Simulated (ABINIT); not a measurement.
Runs of ABINIT 10.8.3 (patched build) on SiOs. The structure is cubic, space group Pm-3m (No. 221). Conventional cell: a = 2.938 Å, b = 2.938 Å, c = 2.938 Å, α = 90.00°, β = 90.00°, γ = 90.00°. Os (site symmetry m-3m) has 8 Si at 2.54 Å as nearest neighbours. Around Si (site symmetry m-3m) lie 8 Os at 2.54 Å. The cell comes from a database or a generator and needn't be the stable form of this composition.

| task | cell | k mesh | cutoff (eV) | cutoff smearing ecutsm (Ha) | bands in the sums | broadening (eV) | scissor shift (eV) | tensor components | gap on the mesh (eV) | pressure (GPa) |
| --- | --- | --- | --- | --- | --- | --- | --- | --- | --- | --- |
| single point | cell relaxed | 7 × 7 × 7 | 1007 | - | - | - | - | - | none | 0.0 |
| optical spectrum | cell relaxed at zero pressure by an earlier run | 10 × 10 × 10, shifted | 1007 | 0.5 | 18 | 0.2 | 0 | [11] | - | -0.5 |
| relaxation of cell and atoms | relaxed | 7 × 7 × 7 | 1007 | 0.5 | - | - | - | - | none | 0.0 |
| single point | as given | 7 × 7 × 7 | 898 | - | - | - | - | - | none | (a) |

Alike in all rows: level PBEsol; potentials or basis PseudoDojo NC SR PBEsol v0.4.1 standard; no spin polarisation; smearing fermi-dirac 0.05 eV.

Question: Fill in the values left out.

Answer: (a) -0.8.

Caveats: the intraband (Drude) term is left out (some runs); spectra need much finer meshes, so this one isn't converged (some runs); independent-particle spectra lack excitons (some runs).

A k mesh can miss the band edges, and the runs leave out spin-orbit coupling on Os.

A gap of «none» marks a metal or a gap under the smearing width.

Runs at the PBE level aren't shown here.

Timing: 4 timed runs behind this (inputs of 2 atoms) needed 9.8 to 87 s of wall time each, on one thread of Arm Neoverse V2. For example: PBEsol single point (2 runs), 9.8 to 11 s each; PBEsol cell relaxation, 39 s. The times give a sense of scale, and aren't a controlled comparison. The hosts were shared with other jobs, which can slow a run.
